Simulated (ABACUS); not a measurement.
TiTeS under changes of volume

One of the cells (24.461 Å³/atom); the others are scaled copies at fixed shape and fractional positions:

```xyz
3
Lattice="3.6035 0.0000 0.0000 -1.8018 3.1207 0.0000 0.0000 0.0000 6.5256" Properties=species:S:1:pos:R:3 pbc="T T T"
Te    0.0000    0.0000    4.8747
Ti    0.0000    2.0805    0.2171
S     1.8018    1.0402    1.4338
```

The cell comes from a database or a generator and needn't be the stable form of this composition.

```yaml
Program: ABACUS 3.10.1
Functional: PBE
Potentials_or_basis: PseudoDojo NC SR 0.4.1 PBE standard
Cutoff: 1143 eV
Density_cutoff: 4572 eV
Basis: plane waves
k_mesh: 9 × 9 × 4
Occupations: fermi-dirac, width 0.05 eV
Spin: no spin polarisation
```

```tsv
volume (Å³/atom)	energy over the lowest point (meV/atom)	pressure (GPa)	largest force (eV/Å)
22.994	27.38	5.7	0.824
23.483	12.91	3.8	0.595
23.972	?	?	?
24.461	0.00	0.5	0.172
24.950	0.55	-0.9	0.170
25.440	5.17	-2.1	0.341
25.929	13.48	-3.3	0.501
```

Task: What does the run at 23.972 Å³/atom give?

Result: Energy over the lowest point 3.96 meV/atom; pressure 2.1 GPa; largest force 0.389 eV/Å.

Worked out: A Birch-Murnaghan fit of order 3 (a polynomial in V^(-2/3)) to the other rows has its minimum at 24.64 Å³/atom with B0 = V·E''(V) = 72 GPa and B' = 4.1 at fixed shape and positions, which overstates the stiffness. It gives 3.96 meV/atom at 23.972 Å³/atom, against the run's 3.96, and -dE/dV = 2.1 GPa, against 2.1.

Energies are extrapolated to zero smearing.

Caveats: this functional lacks dispersion, which binds the layers, so the pressure and a relaxed spacing across them are unreliable.

Timing: 6 timed runs behind this (PBE equation of state; inputs of 3 atoms) took 12 to 16 s of wall time each (median 14 s), on 4 MPI ranks of AMD EPYC 9R45 (Zen 5). Launch command: `OMP_NUM_THREADS=1 mpirun -np 4 abacus > log`. The hosts were shared with other jobs.
